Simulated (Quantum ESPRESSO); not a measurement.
# InTe under changes of volume

One of the cells (29.218 Å³/atom); the others are scaled copies at fixed shape and fractional positions:

```
Te In
1.0
     0.00000    3.08000    3.08000
     3.08000    0.00000    3.08000
     3.08000    3.08000    0.00000
Te In
1 1
Direct
  0.50000 0.50000 0.50000
  0.00000 0.00000 0.00000
```

- Program: Quantum ESPRESSO 7.5
- Functional: rev-vdW-DF2
- Potentials or basis: PseudoDojo 0.4.1 SR PBE standard
- Cutoff: 1088 eV
- Density cutoff: 4354 eV
- k mesh: 7 × 7 × 7
- Occupations: fermi-dirac, width 0.05 eV
- Spin: no spin polarisation

```tsv
volume (Å³/atom)	energy over the lowest point (meV/atom)	pressure (GPa)
27.465	54.48	6.1
28.049	34.93	4.7
28.634	20.20	3.4
29.218	?	?
29.802	3.21	1.3
30.387	0.08	0.4
30.971	0.00	-0.3
```

Q: What does the run at 29.218 Å³/atom give?

A: Energy over the lowest point 9.78 meV/atom; pressure 2.3 GPa.

Worked out: A Birch-Murnaghan fit of order 3 (a polynomial in V^(-2/3)) to the other rows has its minimum at 30.69 Å³/atom with B0 = V·E''(V) = 42 GPa and B' = 4.9. It gives 9.79 meV/atom at 29.218 Å³/atom, against the run's 9.78, and -dE/dV = 2.3 GPa, against 2.3.

Energies are extrapolated to zero smearing.

Caveats: the potentials were made for another functional, which shifts forces and pressure.

Time and hardware: 7 timed runs behind this (rev-vdW-DF2 single point; inputs of 2 atoms) took 90 to 96 s of wall time each (median 95 s), on one thread of Arm Neoverse V1. Launch command: `OMP_NUM_THREADS=1 pw.x -in pw.in > pw.out`. The hosts were shared with other jobs, which can slow a run.
